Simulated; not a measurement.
Si₃Mo₅: Quadrupolar parameters

The cell is an entry of the Crystallography Open Database (COD) whose atoms were relaxed with PBE, the cell held.

Space group I4/mcm (No. 140); a = 9.6200, c = 4.9000 Å.

```
site  Wyckoff  site symmetry       x       y       z
 Si1       4a            422  0.0000  0.0000  0.2500
 Si3       8h           m.2m  0.6674  0.1674  0.5000
 Mo7       4b           -42m  0.5000  0.0000  0.7500
 Mo9      16k            m..  0.0767  0.2240  0.0000
```

One atom of each set is listed; the run and its k-mesh use a cell of 16 atoms with edges of 7.23, 7.23, 7.23 Å.

The numbers come from a DFT calculation (PBE, plane waves and PAW (field gradients read without the response of the frozen cores, which leaves them typically 4 to 6 % off), scalar-relativistic, 420 eV cutoff, Γ-centred 8×8×8 k-points, Fermi–Dirac smearing 0.05 eV).

C_Q = eQV_zz/h, which is 24.18 MHz for Q = 1 b and V_zz = 10²¹ V/m²; η = (V_xx − V_yy)/V_zz.

⁹⁷Mo: I = 5/2, Q = 255.0 mb. Nuclear quadrupole moments: year-2017 set (Pyykkö).

Task: What field gradients does the calculation give at each kind of site?

Result: 

```json
{"site": "Si1", "atoms": "2", "first shell": "2 Si at 2.45 Å, 8 Mo at 2.59 Å", "V_zz (10²¹ V/m²)": "3.22", "η": "0.00", "C_Q (MHz)": "–"}
{"site": "Si3", "atoms": "4", "first shell": "10 Mo at 2.52–2.80 Å", "V_zz (10²¹ V/m²)": "3.95", "η": "0.35", "C_Q (MHz)": "–"}
{"site": "Mo7", "atoms": "2", "first shell": "10 Mo at 2.45–3.02 Å, 4 Si at 2.59 Å", "V_zz (10²¹ V/m²)": "1.19", "η": "0.00", "C_Q (MHz)": "7.34"}
{"site": "Mo9", "atoms": "8", "first shell": "6 Si at 2.52–2.80 Å, 9 Mo at 2.71–3.22 Å", "V_zz (10²¹ V/m²)": "4.21", "η": "0.85", "C_Q (MHz)": "26.0"}
```

An axis of threefold or higher order runs through Si1 and Mo7, so V_zz lies along it and η is zero.

Si has no stable isotope with a ground-state quadrupole moment in the table, so no C_Q is given.

At this cell the principal stresses reach 5 GPa in size with PBE, which can matter for small gradients. With no gap above 0.1 eV, as in a metal, the gradients can converge slowly in k. Without spin–orbit coupling (the program notes it for Mo) the gradients can shift by some per cent, and by up to a factor of two, as the program warns.

The run behind this (16 atoms in its input) took 2.2 min of wall time on one thread of AMD EPYC 9R14 (Zen 4), with a peak memory of 1.3 GiB. Command: `dft run input.yaml --threads 1 --pin off --max-ram 3072MiB --backend cpu --events-out ev --progress --plain --runs-dir out`. The host was shared, so the time is rough. The program was a development build.
